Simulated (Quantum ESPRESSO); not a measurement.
HfPbO3: phonons with PBE

HfPbO3:

```
Pb Hf O
1.0
     4.15548    0.00000    0.00000
     0.00000    4.15548    0.00000
     0.00000    0.00000    4.15548
Pb Hf O
1 1 3
Direct
  0.00000 0.00000 0.00000
  0.50000 0.50000 0.50000
  0.50000 0.50000 0.00000
  0.50000 0.00000 0.50000
  0.00000 0.50000 0.50000
```

The cell comes from a database or a generator and needn't be the stable form of this composition.

* Program: Quantum ESPRESSO 7.5
* Task: phonons
* Functional: PBE
* Potentials or basis: JTH 2.0 PBE
* Cutoff: 707 eV
* Density cutoff: 4245 eV
* k mesh: 4 × 4 × 4, shifted
* Occupations: fermi-dirac, width 0.05 eV
* Spin: no spin polarisation
* Mixing beta: 0.5
* Most SCF iterations: 120
* SCF threshold: 1e-09 Ry

```
Relaxed volume                                          : 14.24 Å³/atom
Relaxed cell                                            : a = 4.144 Å, b = 4.144 Å, c = 4.144 Å, α = 90.00°, β = 90.00°, γ = 90.00°
Space group after relaxing (to 0.05 Å)                  : Pm-3m (No. 221)
Pressure after relaxing                                 : 0.0 GPa
Electronic dielectric tensor (diagonal)                 : 6.51
Born charges (mean of the diagonal)                     : Pb +3.88; Hf +5.63; O -3.14 e
Highest phonon frequency at Γ, LO-TO splitting left out : 543 cm⁻¹
Most unstable mode                                      : 99i cm⁻¹
```

Step by step:
| step | energy change (eV) | largest force (eV/Å) | pressure (GPa) | volume (Å³) |
| --- | --- | --- | --- | --- |
| 1 | 0.0000 | 0.0000 | -1.34 | 71.76 |
| 2 | -0.0024 | 0.0000 | -0.20 | 71.27 |
| 3 | -0.0024 | 0.0000 | -0.01 | 71.18 |
| 4 | -0.0024 | 0.0000 | 0.00 | 71.18 |

Final structure:
```
Pb Hf O
1.0
     4.14425    0.00000    0.00000
     0.00000    4.14425    0.00000
     0.00000    0.00000    4.14425
Pb Hf O
1 1 3
Direct
  0.00000 0.00000 0.00000
  0.50000 0.50000 0.50000
  0.50000 0.50000 0.00000
  0.50000 0.00000 0.50000
  0.00000 0.50000 0.50000
```

Levels at points of the mesh, in eV from the valence-band top:
```csv
k point,band 19,band 20,band 21,band 22,band 23,band 24,band 25,band 26
"(0.12, 0.12, 0.12)",-0.68,-0.68,-0.68,-0.68,4.59,5.06,5.06,5.71
```

Phonon frequencies in cm⁻¹ (negative: imaginary):
| q point | frequencies |
| --- | --- |
| (0.000, 0.000, 0.000) | -99 -99 -99 5 5 5 151 151 151 160 160 160 543 543 543 |

Electronic dielectric tensor:
```
6.51 0.00 0.00
0.00 6.51 0.00
0.00 0.00 6.51
```

Born effective charge tensors (e):
atom 1, Pb
```
3.88 0.00 0.00
0.00 3.88 0.00
0.00 0.00 3.88
```
atom 2, Hf
```
5.63 0.00 0.00
0.00 5.63 0.00
0.00 0.00 5.63
```
atom 3, O
```
-2.47  0.00  0.00
 0.00 -2.47  0.00
 0.00  0.00 -4.48
```
atom 4, O
```
-2.47  0.00  0.00
 0.00 -4.48  0.00
 0.00  0.00 -2.47
```
atom 5, O
```
-4.48  0.00  0.00
 0.00 -2.47  0.00
 0.00  0.00 -2.47
```

Optical modes at Γ, degenerate ones joined, polar ones without the macroscopic field:
```csv
cm⁻¹,components,symmetry,active in,"IR intensity, summed ((D/Å)²/amu)"
99i,3,T1u,IR,55.31
151,3,T2u,silent,0.00
160,3,T1u,IR,52.68
543,3,T1u,IR,50.37
```

Zone-centre frequencies without and with the macroscopic field along z (cm⁻¹):
```tsv
	optical modes in rising order
without	99i 99i 99i 151 151 151 160 160 160 543 543 543
with the field	99i 99i 77 151 151 151 160 160 353 543 543 651
```

It took 18 min on 1 thread of Arm Neoverse V1 (shared host), peak memory 0.22 GiB.

Caveat: the mesh is thin for the dielectric tensor, Born charges and intensities, which usually come out too large; some modes are imaginary; the Born charges break their sum rule by 0.08 e, a sign of too thin a mesh. Spin-orbit coupling is left out, which matters for the levels of Hf, Pb.
